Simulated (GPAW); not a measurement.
Crystal: CSO.

```
S O C
1.0
     2.60072   -3.62786    0.00000
     2.60072    3.62786    0.00000
    -0.93099    0.00000    4.14162
S O C
1 1 1
Cartesian
  0.6916 0.0000 4.1354
  3.6703 0.0000 1.8075
  2.7876 0.0000 1.0286
```

The cell comes from a database or a generator and needn't be the stable form of this composition.

Base run:

* Program: GPAW 26.7.0
* Functional: PBEsol
* Potentials or basis: PAW data sets generated in the run's folder for this functional
* Cutoff: 600 eV
* Basis: pw
* k mesh: 5 × 5 × 5
* Occupations: fermi-dirac, width 0.05 eV
* Spin: no spin polarisation

Its results: band gap on the k mesh 4.95 eV, indirect (least direct gap 5.02 eV); pressure -1.6 GPa; largest force 0.877 eV/Å.

Q: The run is repeated on the same cell with these changes: functional from PBEsol to LDA; potentials or basis from PAW data sets generated in the run's folder for this functional to the program's PAW data sets (release 1.2.1) made for this functional. What comes out?

A: Band gap on the k mesh 4.83 eV, indirect (least direct gap 4.91 eV); pressure -3.3 GPa; largest force 1.204 eV/Å.

Caveats: the cutoff is short for stress and forces, so pressures can be off by a GPa or more; an odd mesh through Γ misses points on the zone boundary, where band edges often lie.

Wall time of the runs with 3 atoms in the input: PBEsol single point, 28 s on one thread of Arm Neoverse V2; LDA single point, 32 s on one thread of Arm Neoverse V1. Each time covers all that its run computed. The hosts were shared with other jobs, which can slow a run.
